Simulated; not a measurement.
Crystal: KNi2S2.

```
Ni K S
1.0
    -1.89550    1.89550    6.41450
     1.89550   -1.89550    6.41450
     1.89550    1.89550   -6.41450
Ni K S
2 1 2
Cartesian
  1.8955 0.0000 3.2073
  0.0000 1.8955 3.2073
  0.0000 0.0000 0.0000
  0.0000 0.0000 8.2106
  0.0000 0.0000 4.6184
```

* Program: an electronic-structure code
* Task: relaxation of cell and atoms
* Functional: LDA
* Potentials or basis: built-in PAW
* Cutoff: 420 eV (not typed: the program's choice for these potentials)
* k mesh: 10 × 10 × 10
* Occupations: fermi-dirac, width 0.05 eV
* Spin: collinear spin, ferromagnetic start
* Starting moments: [1.0, 1.0, 0.0, 0.0, 0.0] μB

At the start: volume 18.44 Å³/atom.

Problem. How do energy, volume and symmetry change on relaxing?

Solution. It ends after 8 steps and the volume is 16.38 Å³/atom (-11.2 %); space group I4/mmm (No. 139, to 0.05 Å); moment 0.00 μB per cell.

The path:
| step | energy change (eV) | largest force (eV/Å) | volume (Å³) |
| --- | --- | --- | --- |
| 1 | 0.0000 | 1.8526 | 92.19 |
| 2 | -0.4340 | 1.2815 | 87.01 |
| 3 | -0.6138 | 0.7462 | 80.06 |
| 4 | -0.6819 | 0.2443 | 82.32 |
| 5 | -0.6918 | 0.0807 | 81.99 |
| 6 | -0.6953 | 0.0031 | 81.84 |
| 7 | -0.6953 | 0.0016 | 81.90 |
| 8 | -0.6934 | 0.0023 | 81.90 |

Final structure:
```
Ni K S
1.0
    -1.84640    1.84640    6.00580
     1.84640   -1.84640    6.00580
     1.84640    1.84640   -6.00580
Ni K S
2 1 2
Cartesian
  1.8464 0.0000 3.0029
  0.0000 1.8464 3.0029
  0.0000 0.0000 0.0000
  0.0000 0.0000 7.8091
  0.0000 0.0000 4.2025
```

Caveat: the plane-wave basis is chosen anew once the cell has moved, so the energies of steps on either side of that aren't comparable; the volume moved by -11 % from the deposited cell, more than functionals usually miss; the PAW data sets come from PBE, with cores solved anew for the run's functional, which leaves a small shift of forces and pressure; the starting moments weren't kept.

Cost: the LDA cell relaxation behind this (5 atoms in its input) took 2.5 min of wall time on 2 threads of Intel Xeon Platinum 8375C (Ice Lake), with a peak memory of 0.81 GiB. Command: `dft run input.yaml --threads 2 --pin off --max-ram 5632MiB --backend cpu --events-out ev --progress --plain --runs-dir out`. The host was shared, so the time is rough. The program was a development build.
